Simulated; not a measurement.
## Two inputs for BaTiO3 with Sc replacing Ba

Cell: a supercell of BaTiO3 (cubic perovskite type, Pm-3m) built from a refined structure from the COD, with all atoms left at the host's positions.

Space group Pm-3m (No. 221); a = 8.0120 Å.

| site | Wyckoff | site symmetry | x | y | z |
| --- | --- | --- | --- | --- | --- |
| Sc | 1a | m-3m | 0.0000 | 0.0000 | 0.0000 |
| Ba2 | 3d | 4/mm.m | 0.0000 | 0.0000 | 0.5000 |
| Ba4 | 3c | 4/mm.m | 0.0000 | 0.5000 | 0.5000 |
| Ba8 | 1b | m-3m | 0.5000 | 0.5000 | 0.5000 |
| Ti | 8g | .3m | 0.7500 | 0.7500 | 0.7500 |
| O17 | 12i | m.m2 | 0.0000 | 0.7500 | 0.7500 |
| O21 | 12j | m.m2 | 0.5000 | 0.7500 | 0.7500 |

One atom of each set is listed.

Reference run. Method: Kohn–Sham DFT, PBE, plane waves and PAW, scalar-relativistic, 420 eV cutoff, Γ-centred 3×3×3 k-points, Fermi–Dirac smearing 0.01 eV, cell charge +1.

**Question.** The input is changed as follows: `hamiltonian.dispersion`: not typed → d3bj. What happens to V_zz (10²¹ V/m²) and η?

**Answer.** 

| site | V_zz reference | η reference | V_zz changed | η changed |
| --- | --- | --- | --- | --- |
| Sc | 0.00 | – | 0.00 | – |
| Ba2 | -0.14 | 0.00 | -0.14 | 0.00 |
| Ba4 | -1.53 | 0.00 | -1.53 | 0.00 |
| Ti | 0.13 | 0.00 | 0.13 | 0.00 |
| O17 | -2.86 | 0.07 | -2.86 | 0.07 |
| O21 | 2.60 | 0.07 | 2.60 | 0.07 |

All printed values agree. Other sites without a gradient aren't listed. The dispersion term depends on the positions alone and leaves the density as it is. SCF iterations: 8 and 8.

On the reference run: The defect repeats with the cell of 40 atoms, so it feels its images: sites between two images don't show the values beside a lone defect, and zeros or small values of η there can come from the images' arrangement. O carries a gradient in the pure host already, so the values there aren't the defect's effect alone. This high-symmetry form of BaTiO3 is unstable when cold, to polar off-centring of Ti. The symmetry of the cell holds that distortion back, wholly or in part, and it would change the field gradients, the more the larger the distortion. A uniform background compensates the cell's charge. Without spin–orbit coupling (the program notes it for Ba) the gradients can shift by some per cent, and by up to a factor of two, as the program warns. The neighbours have not yet relaxed around the defect (largest force 0.89 eV/Å), so a real crystal will differ.

Time and hardware: two timed runs behind this (inputs of 40 atoms) took 66 s of wall time each, on one thread of Arm Neoverse V1. Launch command: `dft run input.yaml --threads 1 --pin off --max-ram 3072MiB --backend cpu --events-out ev --progress --plain --runs-dir out`. The machines were shared, so the times are rough. The program was a development build.
